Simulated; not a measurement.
**BeH2O2 — quadrupolar parameters**

The cell is a structure deposited in the COD, ions relaxed with PBE at fixed cell.

```
CELL_PARAMETERS angstrom
4.53280 0.00000 0.00000
0.00000 4.62520 0.00000
0.00000 0.00000 7.03790
ATOMIC_POSITIONS crystal
Be 0.04265 0.69221 0.62601
Be 0.45735 0.30779 0.12601
Be 0.54265 0.80779 0.37399
Be 0.95735 0.19221 0.87399
H 0.27622 0.09008 0.57925
H 0.22378 0.90992 0.07925
H 0.77622 0.40992 0.42075
H 0.72378 0.59008 0.92075
H 0.35301 0.41069 0.78504
H 0.14699 0.58931 0.28504
H 0.85301 0.08931 0.21496
H 0.64699 0.91069 0.71496
O 0.17146 0.11420 0.05651
O 0.32854 0.88580 0.55651
O 0.67146 0.38580 0.94349
O 0.82854 0.61420 0.44349
O 0.15607 0.39370 0.72578
O 0.34393 0.60630 0.22578
O 0.65607 0.10630 0.27422
O 0.84393 0.89370 0.77422
```

Atoms are numbered from 1 in the order listed; like atoms form one site, named after its first atom.

All values are calculated (DFT, PBE, plane waves and PAW, scalar-relativistic, 420 eV cutoff, Γ-centred 5×5×3 k-points, Fermi–Dirac smearing 0.02 eV), not measured.

Conventions: |V_zz| ≥ |V_yy| ≥ |V_xx|, η = (V_xx − V_yy)/V_zz, C_Q = eQV_zz/h.

9Be: I = 3/2, Q = 52.88 mb; 2H: I = 1, Q = 2.858 mb; ¹⁷O: I = 5/2, Q = -25.58 mb. Q values from Pyykkö, Mol. Phys. 116, 1328 (2018).

Question: What field gradients does the calculation give at each kind of site?

Answer: 

```tsv
site	atoms (order as listed)	first shell	V_xx, V_yy, V_zz (10²¹ V/m²)	η	C_Q (MHz)
Be	1, 2, 3, 4	4 O at 1.63–1.66 Å	-0.007, -0.057, 0.064	0.79	0.082
H5	5, 6, 7, 8	1 O at 0.99 Å; also 1 O at 1.83 Å	-1.60, -1.78, 3.38	0.05	0.233
H9	9, 10, 11, 12	1 O at 0.99 Å; also 1 O at 1.83 Å	-1.58, -1.74, 3.32	0.05	0.230
O13	13, 14, 15, 16	1 H at 0.99 Å, 2 Be at 1.65 Å; also 1 H at 1.83 Å	-2.31, -7.63, 9.94	0.54	-6.15
O17	17, 18, 19, 20	1 H at 0.99 Å, 2 Be at 1.63–1.66 Å; also 1 H at 1.83 Å	-2.46, -7.39, 9.85	0.50	-6.09
```

At H5 and H9 V_zz points along its bond to O (within 2°) in each case. At O13 and O17 V_zz points along its shortest bond, to H (within 4°) in each case.

The relaxation (6 steps) took 45 s of wall time (45 s of CPU time) and 0.53 GiB at its peak, on 1 thread of Intel Xeon Platinum 8488C (Sapphire Rapids) (x86_64; 48 cores open to the job, memory cap 2.5 GiB, no GPU), a shared host with a load of 0.5 a core.
